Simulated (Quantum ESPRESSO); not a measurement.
GeP: equation of state with PBE

Crystal: GeP.

```
Ge P
1.0
    -1.76679    1.76679    2.85890
     1.76679   -1.76679    2.85890
     1.76679    1.76679   -2.85890
Ge P
1 1
Direct
  0.00527 0.00527 0.00000
  0.42173 0.42173 0.00000
```

The cell comes from a database or a generator and needn't be the stable form of this composition.

```
Program             : Quantum ESPRESSO 7.5
Task                : equation of state
Functional          : PBE
Potentials or basis : SSSP 1.3 efficiency PBE
Cutoff              : 748 eV
Density cutoff      : 5987 eV
k mesh              : 11 × 11 × 11
Occupations         : fermi-dirac, width 0.05 eV
Spin                : no spin polarisation
Mixing beta         : 0.5
Most SCF iterations : 120
SCF threshold       : 4e-10 Ry
```

```
Equilibrium volume                        : 18.36 Å³/atom
Bulk modulus at fixed shape and positions : 83 GPa
Pressure derivative of the bulk modulus   : 3.9
```

Energy against volume, from the lowest point:
```tsv
volume (Å³/atom)	energy (meV/atom)
16.777	40.62
17.134	23.38
17.491	11.23
17.848	3.56
18.205	0.00
18.562	0.21
18.919	3.82
```

All runs of the series together: 6 min on 1 thread of Arm Neoverse V2, with other jobs on the host.

Caveat: the cell was scaled at fixed shape and fractional positions, which overstates the stiffness of a crystal with free parameters, most of all of layers and chains.
